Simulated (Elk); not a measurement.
# AgPt: Fourier components of the all-electron density

```
Ag Pt
1.0
     1.39767    0.80695    4.74650
    -1.39767    0.80695    4.74650
     0.00000   -1.61389    4.74650
Ag Pt
1 1
Direct
  0.00000 0.00000 0.00000
  0.50000 0.50000 0.50000
```

Atoms are numbered in the order listed.

Conventional cell: a = 2.795 Å, b = 2.795 Å, c = 14.239 Å, α = 90.00°, β = 90.00°, γ = 120.00°. Ag (atom 1) is surrounded by 6 Ag at 2.80 Å and 6 Pt at 2.87 Å. Pt (atom 2) is surrounded by 6 Pt at 2.80 Å and 6 Ag at 2.87 Å.

Structure from Materials Project entry mp-1229015 (possibly hypothetical), not relaxed further.

Spin polarisation is left out, and whether a magnetic state lies lower isn't shown here.

Spin–orbit coupling is left out, though it moves levels of the heavy atoms by tenths of an eV or more.

Theory: DFT, PBE, all-electron APW+lo, Dirac cores, scalar-relativistic bands in Elk 11.2.3 with local patches.

The runs use a Γ-centred 14×14×14 k mesh, Fermi–Dirac smearing of 0.0272 eV, R·Kmax = 8 on the mean sphere radius, lmax = 10, no spin polarisation; no run of a second program bears this one out, and levels, gaps and moments can depend on Elk's basis and start.

|F| is in electrons for the cell listed above (2 atoms), for atoms at rest (no thermal factor, no anomalous dispersion); h k l refer to that cell's reciprocal vectors, one member of each set of equal d and |F|.

```
 h k l  count   d (Å)  sin θ/λ (1/Å)  F modulus (e)
 1 1 1      2  4.7465          0.105          30.06
 0 0 1      6  2.3866          0.210          27.96
 2 2 2      2  2.3732          0.211         102.46
 1 0 1      6  2.2920          0.218         101.49
 1 1 2      6  2.0018          0.250          97.18
 1 2 2      6  1.8445          0.271          26.67
 3 3 3      2  1.5822          0.316          25.70
 3 2 2      6  1.5574          0.321              ?
 3 3 2      6  1.4340          0.349          85.12
1 0 -1      6  1.3977          0.358          84.17
 1 0 2     12  1.3408          0.373          24.74
 3 4 3      6  1.2274          0.407          78.91
1 1 -1      6  1.2061          0.415          23.89
 2 3 1     12  1.2043          0.415          78.20
 0 2 0      6  1.1933          0.419              ?
 4 4 4      2  1.1866          0.421          77.49
 2 2 0      6  1.1460          0.436          76.17
 4 3 4      6  1.1415          0.438          23.33
 3 1 1      6  1.1140          0.449          23.19
 2 3 4     12  1.0475          0.477          22.57
 3 1 3      6  1.0402          0.481          22.50
 4 2 2      6  1.0009          0.500          70.67
 5 4 4      6  0.9979          0.501          22.02
 5 5 5      2  0.9493          0.527          21.45
 4 5 5      6  0.9377          0.533          67.91
 4 4 2      6  0.9222          0.542          67.29
2 0 -1     12  0.9131          0.548              ?
1 -1 2     12  0.9075          0.551          66.62
 4 5 3     12  0.9046          0.553          66.51
 0 1 3     12  0.8862          0.564          65.69
```

Question: Fill in the row 3 2 2.

Answer: |F| = 25.69 e.

Question: Fill in the row 0 2 0.

Answer: |F| = 77.83 e.

Question: Fill in the row 2 0 -1.

Answer: |F| = 21.05 e.

Question: What is F(000)?

Answer: The number of electrons in the cell, 125.

Timing: the Elk run behind this (2 atoms in its input) took 6.1 min on one thread (processor not recorded).
